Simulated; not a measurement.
Energy ranking of KMgF₃ structures

Method: DFT PBE, scalar-relativistic, plane waves, PAW. Settings: cutoff 420 eV, Γ-centred meshes spaced at most about 0.3 Å⁻¹ (2π included), Gaussian smearing. No spin polarisation.

The zero of energy is the elements' standard structures at the same level (F₂ as a molecule); no fitted shifts are applied.

All energies are static (0 K, no zero-point motion). Larger cells and other orderings weren't all tried, so the list isn't exhaustive. Kohn–Sham gaps at this level usually fall short of measured ones.

Invented guesses and database cells were relaxed alike, and ends that match in structure were merged. ΔE counts from the first row. Coordination counts F atoms around K and Mg (those within 1.25 times the shortest such distance or 1.15 times the sum of covalent radii; the shortest distance is added where it is long for a bond). The ends were matched against large subsets of the Crystallography Open Database and the Materials Project, so a missing match doesn't prove that a structure is unreported.

```tsv
#	reached from	type and space group	atoms	Å³/atom	coordination	ΔE (meV/atom)	gap on mesh (eV)	in databases	checks
1	a cell as deposited in COD	cubic perovskite, Pm-3m (No. 221)	5	13.3	K 12, Mg 6	0	6.96	COD	no imaginary mode on a 2×2×2 q mesh
2	random cell without symmetry	Cm (No. 8)	5	16.9	K 7, Mg 5	196	5.47	no match	-
3	calcite type (R-3c)	calcite, R-3c (No. 167)	10	19.7	K 6, Mg 3	280	5.54	no match	-
4	KCrF3 type (I4/mcm), changed on relaxing	cubic perovskite, Pm-3m (No. 221)	5	19.7	K 6, Mg 12 from 3.3 Å	1572	0.23	no match	-
```

The lowest: Space group Pm-3m (No. 221), cubic, a = 4.054 Å. K has 12 F at 2.87 Å and 8 Mg at 3.51 Å; around Mg lie 6 F at 2.03 Å and 8 K at 3.51 Å; F has 2 Mg at 2.03 Å, 4 K at 2.87 Å and 8 F at 2.87 Å. Its energy over the elements is −3.274 eV/atom. It is a structure that the Crystallography Open Database (COD) lists.

```
K Mg F
1.0
     4.05388    0.00000    0.00000
     0.00000    4.05388    0.00000
     0.00000    0.00000    4.05388
K Mg F
1 1 3
Direct
  0.50000 0.50000 0.50000
  0.00000 0.00000 0.00000
  0.00000 0.50000 0.00000
  0.00000 0.00000 0.50000
  0.50000 0.00000 0.00000
```

The second: Space group Cm (No. 8), monoclinic, a = 9.640 Å, b = 3.059 Å, c = 6.710 Å, β = 121.2°. K has 2 F at 2.58 Å, 4 F at 2.75–2.76 Å, 1 F at 2.93 Å, 2 K at 3.06 Å, 1 Mg at 3.27 Å and 1 Mg at 3.54 Å; around Mg lie 1 F at 1.89 Å, 4 F at 2.02–2.03 Å, 2 Mg at 3.06 Å, 1 K at 3.27 Å, 1 K at 3.54 Å and 3 F at 3.56–3.60 Å; around F on its first site lie 1 Mg at 1.89 Å, 2 K at 2.58 Å, 2 F at 2.87 Å and 1 K at 2.93 Å; F on its second site has 2 Mg at 2.02 Å, 1 F at 2.51 Å and 2 K at 2.75 Å; 1 more site not described. Counting F atoms around K and Mg, the first has K 12, Mg 6 and the second has K 7, Mg 5. Cells relaxed within their symmetry can be saddle points.

```
K Mg F
1.0
     4.82003   -1.52945    0.00000
     4.82003    1.52945    0.00000
    -3.47441    0.00000    5.74005
K Mg F
1 1 3
Direct
  0.21652 0.21652 0.00616
  0.14515 0.14515 0.43230
  0.96331 0.96331 0.12512
  0.75638 0.75638 0.37353
  0.62580 0.62580 0.61496
```

Some structure types and database cells were kept out of the candidates from the start, so a known form may be missing.
